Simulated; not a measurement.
**How much do the gradients of SiH10O4F6 depend on the method?**

Cell: a computed structure from the Materials Project (it need not be an observed phase), atoms as given.

Space group P2_1/c (No. 14); a = 5.9370, b = 9.8008, c = 6.4462 Å, β = 104.47°.

| site | Wyckoff | site symmetry | x | y | z |
| --- | --- | --- | --- | --- | --- |
| Si | 2a | -1 | 0.0000 | 0.5000 | 0.5000 |
| H3 | 4e | 1 | 0.7870 | 0.6226 | 0.0865 |
| H7 | 4e | 1 | 0.8281 | 0.6179 | 0.8497 |
| H11 | 4e | 1 | 0.5671 | 0.6942 | 0.8716 |
| H15 | 4e | 1 | 0.2566 | 0.7251 | 0.7627 |
| H19 | 4e | 1 | 0.3899 | 0.8565 | 0.8703 |
| O23 | 4e | 1 | 0.7091 | 0.6142 | 0.9322 |
| O27 | 4e | 1 | 0.4039 | 0.7749 | 0.7862 |
| F31 | 4e | 1 | 0.9364 | 0.6339 | 0.3283 |
| F35 | 4e | 1 | 0.7162 | 0.4809 | 0.4885 |
| F39 | 4e | 1 | 0.9717 | 0.3907 | 0.2869 |

One atom of each set is listed.

First run. Level of theory: DFT, PBE, plane waves and PAW, scalar-relativistic, 420 eV cutoff, Γ-centred 4×3×4 k-points, Fermi–Dirac smearing 0.02 eV.

```csv
site,V_zz (10²¹ V/m²),η
Si,-1.38,0.93
H3,3.11,0.13
H7,3.28,0.13
H11,0.56,0.27
H15,3.55,0.10
H19,3.48,0.10
O23,-13.26,0.45
O27,-12.85,0.67
F31,11.70,0.25
F35,11.66,0.12
F39,10.80,0.48
```

Second run. The same atoms and settings, except that the functional is r2SCAN and the cutoff is 500 eV.

(1) What does the second run give?

Results:

(1) 

```csv
site,V_zz,η,change of V_zz
Si,-1.39,0.91,-0.01
H3,3.01,0.13,-0.10
H7,3.18,0.14,-0.10
H11,0.43,0.36,-0.13
H15,3.45,0.11,-0.10
H19,3.38,0.11,-0.10
O23,-13.51,0.45,-0.25
O27,-13.12,0.67,-0.27
F31,11.68,0.24,-0.02
F35,11.62,0.10,-0.04
F39,10.86,0.43,+0.06
```

The largest change of V_zz is on O27, from -12.85 to -13.12. In per cent, |V_zz| changes by +1 on Si, -24 to -3 on H, +2 on O, 0 on F (all sites that start above 0.5).

The lattice is static: at room temperature water may turn and average the couplings of its hydrogen.
For the first run: The largest force is 0.4 eV/Å, so the atoms aren't at the calculated equilibrium and relaxing them would move these values.

Timing: of two timed runs behind this (inputs of 42 atoms), the shorter needed 74 s of wall time and the longer 2.4 min, on one thread of Intel Xeon Platinum 8259CL (Skylake/Cascade Lake). Launch command: `dft run input.yaml --threads 1 --pin off --max-ram 2560MiB --backend cpu --events-out ev --progress --plain --runs-dir out`. The hosts were shared, and the program was a development build.
